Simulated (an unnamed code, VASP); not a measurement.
Two plane-wave programs on CdS

INCAR

```
SYSTEM = CdS
ALGO = Normal
EDIFF = 1E-6
ENCUT = 520
GGA = PE
ISIF = 2
ISMEAR = 0
LASPH = .TRUE.
LCHARG = .FALSE.
LREAL = .FALSE.
LWAVE = .FALSE.
NBANDS = 16
NELM = 100
PREC = Accurate
SIGMA = 0.02
```

KPOINTS

```
k-points
0
G
  9 9 6
  0 0 0
```

Contents of POSCAR:

```
CdS
1.0
    4.2949606625      0.0000000000      0.0000000000
   -2.1474803313      3.7195450420      0.0000000000
    0.0000000000      0.0000000000      5.3278244668
Cd S
1 1
Direct
    0.0000000000      0.0000000000      0.4685353953
    0.6666666700      0.3333333300      0.4084646047
```

Input for the unnamed code:

```yaml
crystal:
  lattice:
    - [4.2949606625, 0.0, 0.0]
    - [-2.1474803313, 3.719545042, 0.0]
    - [0.0, 0.0, 5.3278244668]
  atoms:
    - { symbol: Cd, position: [0.0, 0.0, 0.4685353953] }
    - { symbol: S, position: [0.66666667, 0.33333333, 0.4084646047] }
basis:
  ecutwfc: 420
kpoints:
  mp_grid: { grid: [9, 9, 6] }
hamiltonian:
  xc: pbe
scf:
  occupations: { method: gaussian, width: 0.02 }
output:
  forces: true
  stress: true
  eigenvalues: true
  populations: true
```

Alike in both runs: task single point; functional PBE; k mesh 9 × 9 × 6; occupations gaussian, width 0.02 eV; no spin polarisation.

|  | VASP | unnamed code |
| --- | --- | --- |
| version | VASP 6.6.1 | unnamed code |
| potentials or method | VASP PAW PBE potentials, release 64 (Cd, S) | scalar-relativistic, plane waves, PAW |
| plane-wave cutoff (eV) | 520 | 420 |
| valence electrons in the cell | 18 | 26 |

|  | VASP | unnamed code | unnamed code less VASP |
| --- | --- | --- | --- |
| gap on the k mesh at the Fermi level (eV) | 1.38 | 1.38 | -0.002 |
| least direct gap on the mesh (eV) | 1.39 | 1.39 | -0.002 |
| pressure (GPa) | -1.2 | -1.3 | -0.16 |
| largest component of the traceless stress (GPa) | 1.11 | 1.28 | +0.168 |
| rms of the force components (eV/Å) | 0.064 | 0.073 | +0.0088 |

Atom by atom the forces differ by 0.009 eV/Å (rms over components). The functional is the same, so the differences come from potentials, cutoffs and numerics. The two sets of potentials don't hold the same shells in valence.

Caveats: an odd mesh through Γ misses points on the zone boundary, where band edges often lie.

Cost of the runs:

- unnamed code: 19 s of wall time on 1 thread (processor not recorded), started by `dft run input.yaml --threads 1 --pin off --max-ram 1331MiB --backend cpu --events-out ev --progress --plain --runs-dir out`.

Each run was timed once on a host shared with other jobs, which can slow it. A run may also have computed things that aren't shown. The unnamed code was a development build.
